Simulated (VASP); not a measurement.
# Bi2Te3 in VASP: a series of runs

One slab, Bi2Te3, is run at these levels: PBE+D3(BJ); tasks: band structure.

All numbers are computed with VASP 6.6.1; they aren't measurements. Logs are shortened: lines on timing, memory, paths and dates and some standing lists are left out, and cuts for length are marked.

## Step 1: The structure

The cell holds a slab with vacuum, 10 atoms: a = 4.368 Å, b = 4.368 Å, c = 35.719 Å, α = 90.00°, β = 90.00°, γ = 120.00°.

## Step 2: Band structure, PBE+D3(BJ)

Contents of INCAR:

```
  ALGO = Normal
  DIPOL = 0.5 0.5 0.500
  EDIFF = 1E-6
  ENCUT = 520
  GGA = PE
  IDIPOL = 3
  ISIF = 2
  ISMEAR = 0
  IVDW = 12
  KPAR = 4
  LASPH = True
  LCHARG = False
  LDIPOL = True
  LREAL = False
  LVACPOTAV = True
  LVHAR = True
  LWAVE = False
  NBANDS = 59
  NELM = 80
  PREC = Accurate
  SIGMA = 0.03
```

Contents of KPOINTS:

```
k-points
0
Gamma
  9 9 1
```

Contents of POSCAR:

```
Bi2Te3                                  
1.0
    4.3677949775     -0.0000000000      0.0000000000
   -2.1838974887      3.7826214081      0.0000000000
    0.0000000000      0.0000000000     35.7187570000
  Te              Bi            
     6     4
Direct
     0.0000000000000000    1.0000000000000000    0.2521370741187967
     0.6666666699999979    0.3333333300000021    0.3577323383491378
     0.3333333300000021    0.6666666699999979    0.4634738361860140
     0.6666666699999979    0.3333333300000021    0.5365261638139860
     0.3333333300000021    0.6666666699999979    0.6422676616508622
     0.0000000000000000    0.0000000000000000    0.7478629258812034
     0.3333333300000021    0.6666666699999979    0.3006060447171084
     0.0000000000000000    0.0000000000000000    0.4146335135419938
     0.0000000000000000    0.0000000000000000    0.5853664864580063
     0.6666666699999979    0.3333333300000021    0.6993939552828915
```

Contents of KPOINTS_OPT:

```
explicit points
67
Reciprocal
 0.0000000000  0.0000000000  0.0000000000 1
 0.0357142900  0.0000000000  0.0000000000 1
 0.0714285700  0.0000000000  0.0000000000 1
 0.1071428600  0.0000000000  0.0000000000 1
 0.1428571400  0.0000000000  0.0000000000 1
 0.1785714300  0.0000000000  0.0000000000 1
 0.2142857100  0.0000000000  0.0000000000 1
 0.2500000000  0.0000000000  0.0000000000 1
 0.2857142900  0.0000000000  0.0000000000 1
 0.3214285700  0.0000000000  0.0000000000 1
 0.3571428600  0.0000000000  0.0000000000 1
 0.3928571400  0.0000000000  0.0000000000 1
 0.4285714300  0.0000000000  0.0000000000 1
 0.4642857100  0.0000000000  0.0000000000 1
 0.5000000000  0.0000000000  0.0000000000 1
 0.4791666700  0.0416666700  0.0000000000 1
 0.4583333300  0.0833333300  0.0000000000 1
 0.4375000000  0.1250000000  0.0000000000 1
 0.4166666700  0.1666666700  0.0000000000 1
 0.3958333300  0.2083333300  0.0000000000 1
 0.3750000000  0.2500000000  0.0000000000 1
 0.3541666700  0.2916666700  0.0000000000 1
 0.3333333300  0.3333333300  0.0000000000 1
 0.3137254900  0.3137254900  0.0000000000 1
 0.2941176500  0.2941176500  0.0000000000 1
 0.2745098000  0.2745098000  0.0000000000 1
 0.2549019600  0.2549019600  0.0000000000 1
 0.2352941200  0.2352941200  0.0000000000 1
 0.2156862700  0.2156862700  0.0000000000 1
 0.1960784300  0.1960784300  0.0000000000 1
 0.1764705900  0.1764705900  0.0000000000 1
 0.1568627500  0.1568627500  0.0000000000 1
 0.1372549000  0.1372549000  0.0000000000 1
 0.1176470600  0.1176470600  0.0000000000 1
 0.0980392200  0.0980392200  0.0000000000 1
 0.0784313700  0.0784313700  0.0000000000 1
 0.0588235300  0.0588235300  0.0000000000 1
 0.0392156900  0.0392156900  0.0000000000 1
 0.0196078400  0.0196078400  0.0000000000 1
 0.0000000000  0.0000000000  0.0000000000 1
 0.0000000000  0.0000000000  0.0000000000 1
 0.0083766400 -0.0041883200  0.0000000000 1
-0.0083766400  0.0041883200  0.0000000000 1
 0.0244318800 -0.0122159400  0.0000000000 1
-0.0244318800  0.0122159400  0.0000000000 1
-0.0000000000  0.0072543900  0.0000000000 1
 0.0000000000 -0.0072543900  0.0000000000 1
-0.0000000000  0.0211586200  0.0000000000 1
 0.0000000000 -0.0211586200  0.0000000000 1
 0.5000000000  0.0000000000  0.0000000000 1
 0.5083766400 -0.0041883200  0.0000000000 1
 0.4916233600  0.0041883200  0.0000000000 1
 0.5244318800 -0.0122159400  0.0000000000 1
 0.4755681200  0.0122159400  0.0000000000 1
 0.5000000000  0.0072543900  0.0000000000 1
 0.5000000000 -0.0072543900  0.0000000000 1
 0.5000000000  0.0211586200  0.0000000000 1
 0.5000000000 -0.0211586200  0.0000000000 1
 0.3333333300  0.3333333300  0.0000000000 1
 0.3417099700  0.3291450100  0.0000000000 1
 0.3249566900  0.3375216500  0.0000000000 1
 0.3577652100  0.3211173900  0.0000000000 1
 0.3089014500  0.3455492700  0.0000000000 1
 0.3333333300  0.3405877200  0.0000000000 1
 0.3333333300  0.3260789400  0.0000000000 1
 0.3333333300  0.3544919500  0.0000000000 1
 0.3333333300  0.3121747100  0.0000000000 1
```

Potentials or basis: VASP PAW PBE potentials, release 64 (Te, Bi_d).

Launch:

```console
$ cat potpaw_PBE.64/Te/POTCAR potpaw_PBE.64/Bi_d/POTCAR > POTCAR
$ mpirun -np 4 vasp_std > vasp.out
```

OUTCAR:

```text
EDIFF = 1E-6
   ENCUT = 520
   GGA = PE
   ISIF = 2
   ISMEAR = 0
   IVDW = 12
   LASPH = True
   LREAL = False
   NELM = 80
   PREC = Accurate
 IVDW          = 12

 ion  position               nearest neighbor table
   1  0.000  0.000  0.252-   7 3.06   7 3.06   7 3.06
   2  0.667  0.333  0.358-   8 3.24   8 3.24   8 3.24   7 3.24   7 3.24   7 3.24
   3  0.333  0.667  0.463-   8 3.07   8 3.07   8 3.07   4 3.63   4 3.63   4 3.63
   4  0.667  0.333  0.537-   9 3.07   9 3.07   9 3.07   3 3.63   3 3.63   3 3.63
   5  0.333  0.667  0.642-   9 3.24   9 3.24   9 3.24  10 3.24  10 3.24  10 3.24
   6  0.000  0.000  0.748-  10 3.06  10 3.06  10 3.06
   7  0.333  0.667  0.301-   1 3.06   1 3.06   1 3.06   2 3.24   2 3.24   2 3.24
   8  0.000  0.000  0.415-   3 3.07   3 3.07   3 3.07   2 3.24   2 3.24   2 3.24
   9  0.000  0.000  0.585-   4 3.07   4 3.07   4 3.07   5 3.24   5 3.24   5 3.24
  10  0.667  0.333  0.699-   6 3.06   6 3.06   6 3.06   5 3.24   5 3.24   5 3.24

  LATTYP: Found a hexagonal cell.
 ALAT       =     4.3677949775
 C/A-ratio  =     8.1777549505

  Lattice vectors:

 A1 = (   4.3677949775,   0.0000000000,   0.0000000000)
 A2 = (  -2.1838974887,   3.7826214081,   0.0000000000)
 A3 = (   0.0000000000,   0.0000000000,  35.7187570000)

Analysis of symmetry for initial positions (statically):
=====================================================================
 Subroutine PRICEL returns:
 Original cell was already a primitive cell.

 Routine SETGRP: Setting up the symmetry group for a
 hexagonal supercell.

 Subroutine GETGRP returns: Found 12 space group operations
 (whereof 12 operations were pure point group operations)
 out of a pool of 24 trial point group operations.

The static configuration has the point symmetry D_3d.

Analysis of symmetry for dynamics (positions and initial velocities):
=====================================================================
 Subroutine PRICEL returns:
 Original cell was already a primitive cell.

 Routine SETGRP: Setting up the symmetry group for a
 hexagonal supercell.

 Subroutine GETGRP returns: Found 12 space group operations
 (whereof 12 operations were pure point group operations)
 out of a pool of 24 trial point group operations.

The dynamic configuration has the point symmetry D_3d.

 Subroutine INISYM returns: Found 12 space group operations
 (whereof 12 operations are pure point group operations),
 and found     1 'primitive' translations

----------------------------------------------------------------------------------------

                                     Primitive cell

  volume of cell :     590.1351

  direct lattice vectors                    reciprocal lattice vectors
     4.367794978  0.000000000  0.000000000     0.228948475  0.132183464  0.000000000
    -2.183897489  3.782621408  0.000000000     0.000000000  0.264366928  0.000000000
     0.000000000  0.000000000 35.718757000     0.000000000  0.000000000  0.027996495

  length of vectors
     4.367794978  4.367794977 35.718757000     0.264366928  0.264366928  0.027996495

  position of ions in fractional coordinates (direct lattice)
     0.000000000  0.000000000  0.252137074
     0.666666670  0.333333330  0.357732338
     0.333333330  0.666666670  0.463473836
     0.666666670  0.333333330  0.536526164
     0.333333330  0.666666670  0.642267662
     0.000000000  0.000000000  0.747862926
     0.333333330  0.666666670  0.300606045
     0.000000000  0.000000000  0.414633514
     0.000000000  0.000000000  0.585366486
     0.666666670  0.333333330  0.699393955

  ion indices of the primitive-cell ions
   primitive index   ion index
                 1           1
                 2           2
                 3           3
[... 39 lines left out ...]
  0.333333  0.000000  0.000000      6.000000
  0.444444  0.000000  0.000000      6.000000
  0.111111  0.111111  0.000000      6.000000
  0.222222  0.111111  0.000000     12.000000
  0.333333  0.111111  0.000000     12.000000
  0.444444  0.111111  0.000000      6.000000
  0.222222  0.222222  0.000000      6.000000
  0.333333  0.222222  0.000000     12.000000
  0.333333  0.333333  0.000000      2.000000
   k-points           NKPTS =     12   k-points in BZ     NKDIM =     12   number of bands    NBANDS=     59
   number of dos      NEDOS =    301   number of ions     NIONS =     10
   total plane-waves  NPLWV = 276480
   dimension x,y,z NGX =    32 NGY =   32 NGZ =  270
   dimension x,y,z NGXF=    64 NGYF=   64 NGZF=  540
   ions per type =               6   4
   NGX,Y,Z   is equivalent  to a cutoff of  12.18, 12.18, 12.57 a.u.
   NGXF,Y,Z  is equivalent  to a cutoff of  24.36, 24.36, 25.13 a.u.
 SYSTEM =  unknown system
   PREC   = accura    normal or accurate (medium, high low for compatibility)
   ISTART =      0    job   : 0-new  1-cont  2-samecut
   ICHARG =      2    charge: 1-file 2-atom 10-const
   ISPIN  =      1    spin polarized calculation?
   LNONCOLLINEAR =      F non collinear calculations
   LSORBIT =      F    spin-orbit coupling
   LASPH  =      T    aspherical Exc in radial PAW
   ENCUT  =  520.0 eV  38.22 Ry    6.18 a.u.   8.12  8.12 66.41*2*pi/ulx,y,z
   NELM   =     80;   NELMIN=  2; NELMDL= -5     # of ELM steps
   EDIFF  = 0.1E-05   stopping-criterion for ELM
   LREAL  =      F    real-space projection
   EDIFFG = 0.1E-04   stopping-criterion for IOM
   NSW    =      0    number of steps for IOM
   IBRION =     -1    ionic relax: 0-MD 1-quasi-New 2-CG
   NFREE  =      0    steps in history (QN), initial steepest desc. (CG)
   ISIF   =      2    stress and relaxation
   ISYM   =      2    0-nonsym 1-usesym 2-fastsym
   POTIM  = 0.5000    time-step for ionic-motion
   TEBEG  =    0.0;   TEEND  =   0.0 temperature during run
   PSTRESS=    0.0 pullay stress
   NELECT =      96.0000    total number of electrons
   NUPDOWN=      -1.0000    fix difference up-down
   EMIN   =  10.00;   EMAX   =-10.00  energy-range for DOS
   EFERMI =   0.00;   METHOD = LEGACY
   ISMEAR =     0;   SIGMA  =   0.03  broadening in eV -4-tet -1-fermi 0-gaus
   EFERMI_NEDOS =   21; number of points for ismear=-14 and -15
   IALGO  =     38    algorithm
   IMIX   =      4    mixing-type and parameters
     AMIX     =   0.40;   BMIX     =  1.00
     AMIX_MAG =   1.60;   BMIX_MAG =  1.00
  volume/ion in A,a.u.               =      59.01       398.24
  Fermi-wavevector in a.u.,A,eV,Ry     =   0.893679  1.688808 10.866452  0.798662
  Thomas-Fermi vector in A             =   2.015787
   LORBIT       =      0    0 simple, 1 ext, 2 COOP (PROOUT), +10 PAW based schemes
   GGA     = PE    functional components
   LHFCALC =     F    Hartree Fock is set to
   AEXX    =    0.0000 exact exchange contribution
   IVDW    =    12    specifies the selected vdW correction
   LEPSILON=     F    determine dielectric tensor
   LRPA    =     F    only Hartree local field effects (RPA)
 non-spin polarized calculation
 Gauss-broadening in eV      SIGMA  =   0.03
  energy-cutoff  :      520.00
  volume of cell :      590.14
 maximum number of plane-waves:     15922
   NGX = 17   NGY = 17   NGZ =133

 dipolmoment           0.000000      0.000000      0.000000 electrons x Angstroem

 number of electron      96.0000002 magnetization

 dipolmoment           0.000000      0.000000     -0.000000 electrons x Angstroem

 Free energy of the ion-electron system (eV)
  ---------------------------------------------------
  ext. energy  EPLUGINS =         0.00000000
  ---------------------------------------------------
  free energy    TOTEN  =       -36.64653068 eV

  energy without entropy =      -36.64653068  energy(sigma->0) =      -36.64653068

 E-fermi :   1.4665     XC(G=0):  -5.7300

 val. band max:        1.2967322379   @ k =   0.0000   0.0000   0.0000
 cond. band min:       1.8764757119   @ k =   0.0000   0.0000   0.0000
 fundamental gap:      0.5797434740
 Fermi energy:         1.4665462450

 k-point     1 :       0.0000    0.0000    0.0000
  band No.  band energies     occupation
      1     -21.7313      2.00000
      2     -21.7313      2.00000
      3     -21.7313      2.00000
      4     -21.7313      2.00000
      5     -21.7204      2.00000
      6     -21.7204      2.00000
[... 733 lines left out ...]
     58       5.5901      0.00000
     59       5.6007      0.00000

------------------------ aborting loop because EDIFF is reached ----------------------------------------

 Edisp (eV)   -4.02726

 E8    (eV) :    -1.9447

  FORCE on cell =-STRESS in cart. coord.  units (eV):
  Direction    XX          YY          ZZ          XY          YZ          ZX
  --------------------------------------------------------------------------------------
  -------------------------------------------------------------------------------------
  Total      -0.03518    -0.03518    -0.08056    -0.00000     0.00000    -0.00000
  in kB      -0.09552    -0.09552    -0.21871    -0.00000     0.00000    -0.00000
  external pressure =       -0.14 kB  Pullay stress =        0.00 kB

 VOLUME and BASIS-vectors are now :
 -----------------------------------------------------------------------------
  energy-cutoff  :      520.00
  volume of cell :      590.14
      direct lattice vectors                 reciprocal lattice vectors
     4.367794978  0.000000000  0.000000000     0.228948475  0.132183464  0.000000000
    -2.183897489  3.782621408  0.000000000     0.000000000  0.264366928  0.000000000
     0.000000000  0.000000000 35.718757000     0.000000000  0.000000000  0.027996495

 POSITION                                       TOTAL-FORCE (eV/Angst)
 -----------------------------------------------------------------------------------
      0.00000      0.00000      9.00602         0.000000     -0.000000     -0.003090
      2.18390      1.26087     12.77775         0.000000     -0.000000     -0.000578
     -0.00000      2.52175     16.55471         0.000000      0.000000      0.003007
      2.18390      1.26087     19.16405         0.000000     -0.000000     -0.003007
     -0.00000      2.52175     22.94100         0.000000      0.000000      0.000578
      0.00000      0.00000     26.71273         0.000000      0.000000      0.003090
     -0.00000      2.52175     10.73727         0.000000     -0.000000      0.000968
      0.00000      0.00000     14.81019         0.000000      0.000000      0.005560
      0.00000      0.00000     20.90856         0.000000      0.000000     -0.005560
      2.18390      1.26087     24.98148        -0.000000      0.000000     -0.000968
 -----------------------------------------------------------------------------------
    total drift:                                0.000000      0.000000      0.000000

  FREE ENERGIE OF THE ION-ELECTRON SYSTEM (eV)
  ---------------------------------------------------
  free  energy   TOTEN  =       -40.6737943198 eV

  energy  without entropy=      -40.6737943198  energy(sigma->0) =      -40.67379432

 vacuum level on the upper side and lower side of the slab         6.327         6.327
```

Wall time 7.1 min (4 MPI ranks of Intel Xeon 6975P-C (Granite Rapids), shared host); peak memory 0.82 GiB.

What came out:

```
Free energy                            : -40.6738 eV
Largest force                          : 0.006 eV/Å
Band gap on the k mesh                 : 0.58 eV, direct
Band gap along the path                : 0.55 eV, indirect (least direct gap 0.58 eV)
Dispersion energy per atom             : -0.403 eV
Ionisation potential of the upper face : 5.03 eV
```

Forces on the atoms (eV/Å):
```
Te   0.000  0.000 -0.003
Te   0.000  0.000 -0.001
Te   0.000  0.000  0.003
Te   0.000  0.000 -0.003
Te   0.000  0.000  0.001
Te   0.000  0.000  0.003
Bi   0.000  0.000  0.001
Bi   0.000  0.000  0.006
Bi   0.000  0.000 -0.006
Bi   0.000  0.000 -0.001
```

Caveat: spin-orbit coupling is left out, which as a rule narrows the gap of such compounds by several tenths of an eV. PBE gaps usually lie below the measured ones, often by a third to a half.

## Step 3: Band structure, PBE+D3(BJ), spin-orbit coupling, no magnetisation

Edit INCAR of step 2 so:

```diff
@@ -5,2 +5,3 @@
   GGA = PE
+  GGA_COMPAT = False
   IDIPOL = 3
@@ -13,3 +14,5 @@
   LDIPOL = True
+  LORBIT = 11
   LREAL = False
+  LSORBIT = True
   LVACPOTAV = True
@@ -17,3 +20,4 @@
   LWAVE = False
-  NBANDS = 59
+  MAGMOM = 0 0 0 0 0 0 0 0 0 0 0 0 0 0 0 0 0 0 0 0 0 0 0 0 0 0 0 0 0 0
+  NBANDS = 118
   NELM = 80
```

KPOINTS is that of step 2.

POSCAR is that of step 2.

KPOINTS_OPT is that of step 2.

Potentials or basis: VASP PAW PBE potentials, release 64 (Te, Bi_d).

Launch:

```console
$ cat potpaw_PBE.64/Te/POTCAR potpaw_PBE.64/Bi_d/POTCAR > POTCAR
$ mpirun -np 4 vasp_ncl > vasp.out
```

Run time: 48 min. Hardware: 4 MPI ranks of Intel Xeon 6975P-C (Granite Rapids), shared host; peak memory 2.8 GiB.

Results (log left out):

```yaml
Free_energy: -44.0354 eV
Largest_force: 0.160 eV/Å
Valence_electrons_inside_the_program's_atomic_spheres: Te 3.35, 3.39, 3.34; Bi 12.69, 12.70
Dispersion_energy_per_atom: -0.403 eV
Work_function_of_the_upper_face: 5.01 eV
Work_function_of_the_lower_face: 5.01 eV
```

Forces on the atoms (eV/Å):
```
Te   0.000  0.000 -0.099
Te   0.000  0.000  0.001
Te   0.000  0.000  0.160
Te   0.000  0.000 -0.160
Te   0.000  0.000 -0.001
Te   0.000  0.000  0.099
Bi   0.000  0.000  0.046
Bi   0.000  0.000 -0.046
Bi   0.000  0.000  0.046
Bi   0.000  0.000 -0.046
```
